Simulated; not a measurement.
Here is a calculation.

run.py

```python
import json

import ase.io
import numpy as np

import dft as az

atoms = ase.io.read("Ag3Au.cif")
atoms.info.pop("occupancy", None)

calculation = (
    az.Crystal.from_ase(atoms)
    .calculation()
    .kpoints(7, 7, 7)
    .functional("pbesol")
    .pseudopotentials(kind="nc")
    .occupations(method="gaussian", width=0.1)
    .relax(force_tolerance=0.01, max_steps=40, cell=True, stress_tolerance=0.05)
    .forces()
    .stress()
)
outcome = calculation.run(threads=2, events_out="events.jsonl")

report = outcome.report
for line in open("events.jsonl"):
    event = json.loads(line)
    if event["event"] == "scf_iter":
        d = event["data"]
        print(f"SCF {d['iter']:3d}  HF = {d['harris_foulkes_ev']:.6f} eV  dr2 = {d['dr2_ev']:.2e} eV")
    elif event["event"] in ("relax_step", "md_step"):
        d = event["data"]
        print(f"{event['event']} {d['step']:3d}  E = {d['lagrangian_ev']:.6f} eV")
np.set_printoptions(precision=5, suppress=True, linewidth=110)
print("converged:", report["converged"], "after", report["n_iterations"], "iterations")
print(f"free energy {report['free_energy_ev']:.6f} eV, Fermi level {report['fermi_energy_ev']:.4f} eV")
for key in ("band_edges_ev", "magnetization_mub", "site_moments_mub", "site_moments_nc_mub", "forces_ev_ang",
                "stress_gpa"):
    if report.get(key) is not None:
        print(key, np.array(report[key]), sep="\n")
```

The input Ag3Au.cif:

```cif
data_Ag3Au
_cell_length_a 4.11109320
_cell_length_b 4.11109320
_cell_length_c 4.11109320
_cell_angle_alpha 90.00000000
_cell_angle_beta 90.00000000
_cell_angle_gamma 90.00000000
_space_group_name_H-M_alt 'Pm-3m'
_space_group_name_Hall '-P 4 2 3'
_space_group_IT_number 221
loop_
_space_group_symop_operation_xyz
'x,y,z'
'-x,-y,-z'
'-y,x,z'
'y,-x,-z'
'-x,-y,z'
'x,y,-z'
'y,-x,z'
'-y,x,-z'
'x,-y,-z'
'-x,y,z'
'-y,-x,-z'
'y,x,z'
'-x,y,-z'
'x,-y,z'
'y,x,-z'
'-y,-x,z'
'z,x,y'
'-z,-x,-y'
'z,-y,x'
'-z,y,-x'
'z,-x,-y'
'-z,x,y'
'z,y,-x'
'-z,-y,x'
'-z,x,-y'
'z,-x,y'
'-z,-y,-x'
'z,y,x'
'-z,-x,y'
'z,x,-y'
'-z,y,x'
'z,-y,-x'
'y,z,x'
'-y,-z,-x'
'x,z,-y'
'-x,-z,y'
'-y,z,-x'
'y,-z,x'
'-x,z,y'
'x,-z,-y'
'-y,-z,x'
'y,z,-x'
'-x,-z,-y'
'x,z,y'
'y,-z,-x'
'-y,z,x'
'x,-z,y'
'-x,z,-y'
loop_
_atom_site_label
_atom_site_type_symbol
_atom_site_symmetry_multiplicity
_atom_site_Wyckoff_symbol
_atom_site_fract_x
_atom_site_fract_y
_atom_site_fract_z
_atom_site_occupancy
Au1 Au 1 a 0.0000000000 0.0000000000 0.0000000000 1
Ag1 Ag 3 c 0.5000000000 0.5000000000 0.0000000000 1
```

Potentials or basis: PseudoDojo standard.

Run with:

```sh
$ python run.py
```

Q: Predict the relaxed volume.

A: 16.68 Å³/atom.

Q: What does it give for the relaxed cell?

A: a = 4.056 Å, b = 4.056 Å, c = 4.056 Å, α = 90.00°, β = 90.00°, γ = 90.00°.

Q: What does it give for the space group after relaxing (to 0.05 Å)?

A: Pm-3m (No. 221).

Final structure:
```cif
data_structure
_symmetry_space_group_name_H-M 'P 1'
_symmetry_Int_Tables_number 1
_cell_length_a 4.0560
_cell_length_b 4.0560
_cell_length_c 4.0560
_cell_angle_alpha 90.000
_cell_angle_beta 90.000
_cell_angle_gamma 90.000
_cell_volume 66.72
loop_
_atom_site_label
_atom_site_type_symbol
_atom_site_fract_x
_atom_site_fract_y
_atom_site_fract_z
_atom_site_occupancy
Au1 Au 0.00000 0.00000 0.00000 1
Ag1 Ag 0.50000 0.50000 0.00000 1
Ag2 Ag 0.00000 0.50000 0.50000 1
Ag3 Ag 0.50000 0.00000 0.50000 1
```

The run has no spin-orbit coupling, so splittings on Au are missing.

The PBEsol cell relaxation behind this (4 atoms in its input) needed 34 s of wall time on 2 threads of Arm Neoverse V2. The host was shared with other jobs. The program was a development build.
